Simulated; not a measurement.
# EuZn, one cell by several methods

```xyz
2
Lattice="3.8080 0.0000 0.0000 0.0000 3.8080 0.0000 0.0000 0.0000 3.8080" Properties=species:S:1:pos:R:3 pbc="T T T"
Eu    0.0000    0.0000    0.0300
Zn    1.9040    1.9040    1.9040
```

Atoms are numbered in the order listed.

Conventional cell: a = 3.808 Å, b = 3.808 Å, c = 3.808 Å, α = 90.00°, β = 90.00°, γ = 90.00°. Around Eu (atom 1) lie 8 Zn at 3.28 to 3.32 Å. Zn (atom 2) has 8 Eu at 3.28 to 3.32 Å as nearest neighbours.

The cell comes from COD entry 1524569, which wasn't checked; take it as a given geometry. The listed cell was then made from it by scaling, straining or moving an atom.

Where the f shell is localised, expect the real compound to differ from this run without U.

The magnetic state is the one reached from the start moments; no search over orders was made, so it needn't be the ground state.

No spin–orbit coupling, which matters for the heavy atoms here.

All numbers are computed: DFT, PBE, PAW with the program's default frozen-core files, scalar-relativistic; DFT, PBE, all-electron LAPW, scalar-relativistic.

For PAW: a Γ-centred 11×11×11 k mesh, Fermi–Dirac smearing of 0.05 eV, cutoff 420 eV, spin-polarised from start moments Eu1 7 μB. LAPW targets a basis error of 0.25 meV/atom. The runs share mesh, smearing and spin set-up. Plane-wave (PAW) pressures include the program's estimate of the Pulay term.

Stress and pressure are positive in compression.

The change that made this cell: atom 1 (Eu) moved by (0.0000, 0.0000, 0.0300) Å.

| method | moment of the cell (μB) | site moments (μB) | symmetry operations kept | pressure (GPa) |
| --- | --- | --- | --- | --- |
| PAW | 7.03 | Eu1 6.79, Zn2 0.03 | 8 | -1.50 |
| LAPW | 7.03 | Eu1 6.90, Zn2 0.03 | 8 | -1.44 |

Problem. Can the differences be read as the error of the PAW files?

Solution. Yes, as far as these numbers show: moments and symmetry agree, so the runs reached one state, and PAW's pressure is off by -0.06 GPa.

Timing: of two timed runs behind this (inputs of 2 atoms), the shorter needed 28 s of wall time and the longer 2 min, on one thread (processor not recorded). The program was a development build.
